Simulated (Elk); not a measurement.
Set up this calculation in Elk 11.2.3 (patched build), as the native input.

```
Task                : band structure
Functional          : TB-mBJ
Potentials or basis : APW+lo
rgkmax              : 8
k mesh              : 7 × 7 × 4
Occupations         : fermi-dirac, width 0.05 eV
Spin                : no spin polarisation
Band path           : G-M-K-G-A-L-H-A
tasks               : [0, 21]
Muffin-tin radii    : Cd 2.51, Te 2.51 bohr
gmaxvr              : 14
lmaxapw             : 10
lmaxo               : 10
nrmtscf             : 1.5
nempty              : 8
epsengy             : 1e-05
maxscl              : 120
mixtype             : 1
beta0               : 0.15
metagga             : yes
```

CdTe:

```
Te Cd
1.0
     4.63327    0.00000    0.00000
    -2.31663    4.01253    0.00000
     0.00000    0.00000    7.60243
Te Cd
2 2
Direct
  0.66667 0.33333 0.87464
  0.33333 0.66667 0.37464
  0.66667 0.33333 0.50036
  0.33333 0.66667 0.00036
```

Measurements of this composition are mostly on another form, of space group No. 216.

The input as run:

elk.in

```
tasks
  0
  21

xctype
  100 208 12

rgkmax
  8.0

gmaxvr
  14.0

lmaxapw
  10

lmaxo
  10

nrmtscf
  1.5

nempty
  8

epsengy
  1e-05

maxscl
  120

stype
  3

swidth
  0.001837466

mixtype
  1

beta0
  0.15

metagga
  .true.

plot1d
  8 80
  0.0 0.0 0.0
  0.5 0.0 0.0
  0.3333333333 0.3333333333 0.0
  0.0 0.0 0.0
  0.0 0.0 0.5
  0.5 0.0 0.5
  0.3333333333 0.3333333333 0.5
  0.0 0.0 0.5

sppath
  './'

avec
  8.75560598366 0.00000000000 0.00000000000
  -4.37780299183 7.58257720727 0.00000000000
  0.00000000000 0.00000000000 14.36651470124

atoms
  2
  'Te.in'
  2
  0.6666666667 0.3333333333 0.8746354400   0.000 0.000 0.000
  0.3333333333 0.6666666667 0.3746354400   0.000 0.000 0.000
  'Cd.in'
  2
  0.6666666667 0.3333333333 0.5003645600   0.000 0.000 0.000
  0.3333333333 0.6666666667 0.0003645600   0.000 0.000 0.000

ngridk
  7 7 4
```

Te.in

```
 'Te'                                       : spsymb
 'tellurium'                                : spname
  -52.0000                                  : spzn
   232600.5708                              : spmass
  0.277350E-06    2.5100    40.9670    600    : rminsp, rmt, rmaxsp, nrmt
  17                                        : nstsp
   1   0   1   2.00000  T                   : nsp, lsp, ksp, occsp, spcore
   2   0   1   2.00000  T
   2   1   1   2.00000  T
   2   1   2   4.00000  T
   3   0   1   2.00000  T
   3   1   1   2.00000  T
   3   1   2   4.00000  T
   3   2   2   4.00000  T
   3   2   3   6.00000  T
   4   0   1   2.00000  T
   4   1   1   2.00000  T
   4   1   2   4.00000  T
   4   2   2   4.00000  F
   4   2   3   6.00000  F
   5   0   1   2.00000  F
   5   1   1   2.00000  F
   5   1   2   2.00000  F
   1                                        : apword
    0.1500   0  F                           : apwe0, apwdm, apwve
   0                                        : nlx
   5                                        : nlorb
   0   2                                    : lorbl, lorbord
    0.1500   0  F                           : lorbe0, lorbdm, lorbve
    0.1500   1  F
   1   2                                    : lorbl, lorbord
    0.1500   0  F                           : lorbe0, lorbdm, lorbve
    0.1500   1  F
   2   2                                    : lorbl, lorbord
    0.1500   0  F                           : lorbe0, lorbdm, lorbve
    0.1500   1  F
   2   2                                    : lorbl, lorbord
    0.1500   0  F                           : lorbe0, lorbdm, lorbve
   -1.5022   0  T
   0   2                                    : lorbl, lorbord
    0.1500   0  F                           : lorbe0, lorbdm, lorbve
   -0.5594   0  T
```

Cd.in

```
 'Cd'                                       : spsymb
 'cadmium'                                  : spname
  -48.0000                                  : spzn
   204912.7176                              : spmass
  0.288675E-06    2.5100    41.8471    600    : rminsp, rmt, rmaxsp, nrmt
  15                                        : nstsp
   1   0   1   2.00000  T                   : nsp, lsp, ksp, occsp, spcore
   2   0   1   2.00000  T
   2   1   1   2.00000  T
   2   1   2   4.00000  T
   3   0   1   2.00000  T
   3   1   1   2.00000  T
   3   1   2   4.00000  T
   3   2   2   4.00000  T
   3   2   3   6.00000  T
   4   0   1   2.00000  T
   4   1   1   2.00000  F
   4   1   2   4.00000  F
   4   2   2   4.00000  F
   4   2   3   6.00000  F
   5   0   1   2.00000  F
   1                                        : apword
    0.1500   0  F                           : apwe0, apwdm, apwve
   0                                        : nlx
   5                                        : nlorb
   0   2                                    : lorbl, lorbord
    0.1500   0  F                           : lorbe0, lorbdm, lorbve
    0.1500   1  F
   1   2                                    : lorbl, lorbord
    0.1500   0  F                           : lorbe0, lorbdm, lorbve
    0.1500   1  F
   2   2                                    : lorbl, lorbord
    0.1500   0  F                           : lorbe0, lorbdm, lorbve
    0.1500   1  F
   1   2                                    : lorbl, lorbord
    0.1500   0  F                           : lorbe0, lorbdm, lorbve
   -2.3934   0  T
   2   2                                    : lorbl, lorbord
    0.1500   0  F                           : lorbe0, lorbdm, lorbve
   -0.4270   0  T
```

Potentials or basis: APW+lo.

Launch:

```console
$ OMP_NUM_THREADS=8 elk
```

It gave:

* Band gap on the k mesh: 1.83 eV, direct
* Band gap along the path: 1.83 eV, direct

Caveat: this is a model potential without an energy functional, so only levels have meaning; spin-orbit coupling is left out, which moves the levels of the heavy elements; some core charge leaks from the spheres.

Run time: 5.7 min on 8 threads of Arm Neoverse V1, with other jobs on the host, peak memory 1.9 GiB.
